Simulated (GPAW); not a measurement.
The system is Ti2O.

```
Ti O
1.0
     2.91940    0.00000    0.00000
    -1.45970    2.52827    0.00000
     0.00000    0.00000    4.71300
Ti O
2 1
Direct
  0.33333 0.66667 0.72126
  0.66667 0.33333 0.27874
  0.00000 0.00000 0.00000
```

* Program: GPAW 26.7.0
* Task: relaxation of cell and atoms
* Functional: PBEsol
* Dispersion: D3(BJ)
* Potentials or basis: PAW data sets generated in the run's folder for this functional
* Cutoff: 800 eV
* Basis: pw
* k mesh: 8 × 8 × 4
* Occupations: fermi-dirac, width 0.05 eV
* Spin: no spin polarisation

At the start: pressure -1.3 GPa; volume 11.60 Å³/atom.

Where does the relaxation end?

Over 7 steps the energy falls by 27.6 meV/atom and the volume is 11.58 Å³/atom (-0.1 %); space group P-3m1 (No. 164, to 0.05 Å).

The path:
| step | energy change (eV) | largest force (eV/Å) | pressure (GPa) | volume (Å³) |
| --- | --- | --- | --- | --- |
| 1 | 0.0000 | 1.2837 | -1.33 | 34.79 |
| 2 | -0.0410 | 0.8911 | -1.02 | 34.74 |
| 3 | -0.0795 | 0.0307 | 0.37 | 34.62 |
| 4 | -0.0800 | 0.0142 | 0.33 | 34.63 |
| 5 | -0.0826 | 0.0343 | -0.20 | 34.74 |
| 6 | -0.0828 | 0.0137 | -0.27 | 34.75 |
| 7 | -0.0828 | 0.0008 | -0.23 | 34.74 |

Final structure:
```yaml
crystal:
  lattice:
    - [2.92599, 0.00000, 0.00000]
    - [-1.46299, 2.53398, 0.00000]
    - [0.00000, 0.00000, 4.68556]
  atoms:
    - { symbol: Ti, position: [0.33333, 0.66667, 0.73524] }
    - { symbol: Ti, position: [0.66667, 0.33333, 0.26476] }
    - { symbol: O, position: [0.00000, 0.00000, 0.00000] }
```

Caveat: the real-space grid changes only in steps as the cell moves; pairwise dispersion overbinds metals, which lowers pressure and volume.

Cost: the PBEsol+D3(BJ) cell relaxation behind this (3 atoms in its input) took 3.1 min (wall time) on one thread of Arm Neoverse V1. The host was shared with other jobs, which can slow a run.
